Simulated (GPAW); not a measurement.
## BaGaGeH in GPAW: convergence with plane-wave cutoff (eV)

Crystal: BaGaGeH.

```
Ba Ge Ga H
1.0
     4.33440    0.00000    0.00000
    -2.16720    3.75370    0.00000
     0.00000    0.00000    5.18950
Ba Ge Ga H
1 1 1 1
Cartesian
  0.0000 0.0000 0.0000
  0.0000 2.5025 2.3026
  2.1672 1.2512 2.8189
  2.1672 1.2512 4.5304
```

```yaml
Program: GPAW 26.7.0
Task: convergence study
Functional: PBE
Potentials_or_basis: GPAW PAW data sets (gpaw-data 1.2.1)
Cutoff: 200 eV
Basis: pw
k_mesh: 6 × 6 × 4
Occupations: fermi-dirac, width 0.05 eV
Spin: no spin polarisation
```

These are the settings of the first run; the series varies plane-wave cutoff (eV), with any setting tied to it.

Hardware: 1 thread of Arm Neoverse V1, on a shared host.

Task: The values tried are 200, 250, 300, 350, 400, 500, 600, 800, 1000, loosest first. From which on does the energy stay within 1 meV/atom of the tightest run that finished?

Result: From 800 on.

```
plane-wave cutoff (eV)  energy less the tightest run, at zero smearing (meV/atom)  pressure (GPa)  largest force (eV/Å)  gap on the mesh (eV)  SCF cycles  CPU time (s)  peak memory (GiB)
                   200                                                      69.54            1.67                 0.442                 0.286          10           7.6               0.13
                   250                                                      39.30            1.62                 0.429                 0.287          10           7.9               0.14
                   300                                                      22.35            1.86                 0.422                 0.288          10            12               0.15
                   350                                                      14.05            1.95                 0.419                 0.290          10            12               0.15
                   400                                                       8.87            1.99                 0.415                 0.291          10            14               0.16
                   500                                                       3.53            2.07                 0.410                 0.291          10            22               0.18
                   600                                                       1.64            2.11                 0.407                 0.291          10            24               0.19
                   800                                                       0.31            2.12                 0.406                 0.291          10            42               0.24
                  1000                                                       0.00            2.13                 0.406                 0.291          10            45               0.28
```

Against the tightest run, the pressure stays within 0.1 GPa from 500 on; the largest force stays within 0.005 eV/Å from 500 on; the gap on the mesh stays within 0.01 eV from 200 on. The tightest run that finished is the yardstick and may itself not be fully converged.

Caveat, for the tightest run too: spin-orbit coupling is left out, which moves the levels of the heavy elements.
